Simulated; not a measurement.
Runs of the program on Si. The structure is hexagonal, space group P6/mmm (No. 191). The conventional cell has a = 2.621 Å, b = 2.621 Å, c = 2.466 Å, α = 90.00°, β = 90.00°, γ = 120.00°. Si (site symmetry 6/mmm) is surrounded by 8 Si at 2.47 to 2.62 Å. This isn't the form of Si at room conditions, which is diamond.

```tsv
task	level	cell	points for each segment of the path	gap on the mesh (eV)	pressure (GPa)
band structure	HSE06	as given	4	none	(a)
single point	PBEsol0	as given	-	none	1.0
single point	PBE0	as given	-	none	2.5
relaxation of cell and atoms	HSE06	relaxed	-	none	0.0
single point	B3LYP	as given	-	none	8.7
```

Alike in all rows: potentials or basis built-in PAW; no spin polarisation; k mesh 6 × 6 × 6; cutoff (eV) 420; smearing fermi-dirac 0.05 eV; the mesh is coarse, so values aren't converged.

**Question.** Fill in the values left out.

**Answer.** (a) 2.6.

Caveats: all runs use coarse meshes; the PAW data sets come from PBE, with cores solved anew for the run's functional, which leaves a small shift of forces and pressure; the thresholds are loose for stress (some runs); the plane-wave basis is chosen anew once the cell has moved, so the energies of steps on either side of that aren't comparable (some runs).

A gap of «none» marks a metal or a gap under the smearing width.

Timing: 5 timed runs behind this took 2.6 to 35 s of wall time each (median 6.5 s), on 2 threads of AMD EPYC 7R13 (Zen 3) or Arm Neoverse V2, plus one NVIDIA H100 GPU for 3 of the runs. For example: PBE0 single point, 2.6 s on 2 threads; HSE06 cell relaxation, 35 s on one NVIDIA H100 GPU, with 2 threads. Each time covers all that its run computed. The hosts were shared, and the program was a development build.
